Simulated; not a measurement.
Runs of the program on YbPd. It takes space group Pm-3m (No. 221, cubic). Conventional cell: a = 3.447 Å, b = 3.447 Å, c = 3.447 Å, α = 90.00°, β = 90.00°, γ = 90.00°. Yb (site symmetry m-3m) has 8 Pd at 2.99 Å as nearest neighbours. Pd (site symmetry m-3m) has 8 Yb at 2.99 Å as nearest neighbours.

```csv
spin,fixed moment (μB),pressure (GPa),moment (μB)
"collinear, ferromagnetic start",0.8,4.4,0.80
"collinear, ferromagnetic start",1.2,4.3,1.20
"collinear, ferromagnetic start",2.0,5.3,2.00
"collinear, program default start",0.0,(b),0.00
"collinear, ferromagnetic start",1.0,4.4,1.00
"collinear, ferromagnetic start",0.5,4.1,0.50
"collinear, ferromagnetic start",0.2,3.8,0.20
"collinear, ferromagnetic start",1.5,(a),1.50
```

Alike in all rows: task single point; level PBE; potentials or basis built-in PAW; cell as given; k mesh 7 × 7 × 7; cutoff (eV) 420; smearing fermi-dirac 0.05 eV.

Problem. Estimate the missing entries.

Solution. (a) 4.6; (b) 3.7.

Caveats: the total moment is fixed, so each spin has its own Fermi level; the thresholds are loose for stress.

Run times: 8 timed runs behind this (PBE single point; inputs of 2 atoms) took 1.6 to 3.5 s of wall time each (median 2.4 s), on 2 threads of Arm Neoverse V1. The hosts were shared, so the times are rough. The program was a development build.
